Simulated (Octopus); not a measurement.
**AlP under changes of volume**

One of the cells (20.246 Å³/atom); the others are scaled copies at fixed shape and fractional positions:

```
P Al
1.0
     0.00000    2.72550    2.72550
     2.72550    0.00000    2.72550
     2.72550    2.72550    0.00000
P Al
1 1
Cartesian
  4.0882 4.0882 4.0882
  0.0000 0.0000 0.0000
```

| Property | Result |
| --- | --- |
| Program | Octopus 16.4 |
| Functional | PBEsol |
| Potentials or basis | pseudodojo_pbesol (PseudoDojo 0.4, PBEsol) |
| Grid spacing | 0.184 Å |
| k mesh | 8 × 8 × 8 |
| Occupations | fermi-dirac, width 0.05 eV |
| Spin | no spin polarisation |

```tsv
volume (Å³/atom)	energy over the lowest point (meV/atom)	gap on the mesh (eV)
19.031	29.21	1.30
19.436	13.59	1.34
19.841	4.74	1.38
20.246	0.38	1.42
20.651	0.00	1.46
21.056	4.08	1.50
21.461	?	?
```

Task: What does the run at 21.461 Å³/atom give?

Result: Energy over the lowest point 12.19 meV/atom; gap on the mesh 1.53 eV.

Worked out: A Birch-Murnaghan fit of order 3 (a polynomial in V^(-2/3)) to the other rows has its minimum at 20.44 Å³/atom with B0 = V·E''(V) = 80 GPa and B' = 7.2. It gives 10.80 meV/atom at 21.461 Å³/atom, against the run's 12.19. A straight line through the other rows of the gap, of slope 1.98 eV per unit of ln V, extrapolates to 1.54 eV, against the run's 1.53.

Energies are extrapolated to zero smearing.

A mesh can miss the band edges.

Run times: 7 timed runs behind this (PBEsol equation of state; inputs of 2 atoms) took 68 to 76 s of wall time each (median 74 s), on one thread of Arm Neoverse V2. Launch command: `OMP_NUM_THREADS=1 octopus > out.log`. The hosts were shared, so the times are rough.
